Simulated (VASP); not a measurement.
# Find the fault: AlNi, phonons at the zone centre

AlNi, R-3m (no. 166), 2 atoms in the cell. PBE, zone-centre phonons; PAW potentials Ni, Al (PBE set).

The run ends normally, but its results are wrong: optical modes off by up to 94.7 cm⁻¹.

The input:

INCAR:
```
ALGO = Normal
EDIFF = 0.01
ENCUT = 350
GGA = PE
IBRION = 6
ISIF = 2
ISMEAR = 1
ISPIN = 2
KPAR = 2
LASPH = T
LCHARG = F
LMAXMIX = 4
LORBIT = 11
LREAL = F
LWAVE = F
MAGMOM = 1 0
NELM = 120
NFREE = 2
NSW = 1
POTIM = 0.002
PREC = Accurate
SIGMA = 0.2
```

KPOINTS:
```
Automatic mesh
0
Gamma
  12 12 8
  0 0 0
```

POSCAR:
```
AlNi
1.0
    2.3655371544     -1.3659936217     -0.0550238525
    2.3655371544      1.3659936217     -0.0550238525
   -1.4867642970      0.0000000000      3.9368326158
Ni Al
1 1
Direct
    0.5000000000      0.5000000000      0.5000000000
    0.0000000000      0.0000000000      0.0000000000
```

Commands:
```
cat potpaw_PBE.64/Ni/POTCAR potpaw_PBE.64/Al/POTCAR > POTCAR
mpirun -np 2 vasp_std > vasp.out
```

## Answer

Cause: forces noisier than the displacement.

Changes that mend it:
```
- EDIFF = 0.01
- POTIM = 0.002
+ EDIFF = 1e-07
+ POTIM = 0.015
```

The working inputs serve as the yardstick here. Their own meshes and cutoffs needn't be converged.

Cost: 3 timed runs behind this needed 3.6 to 77 min of wall time each, on 2 MPI ranks of Intel Xeon Platinum 8259CL (Skylake/Cascade Lake). For example: PBE relaxation, 77 min. The hosts were shared, so the times are rough.
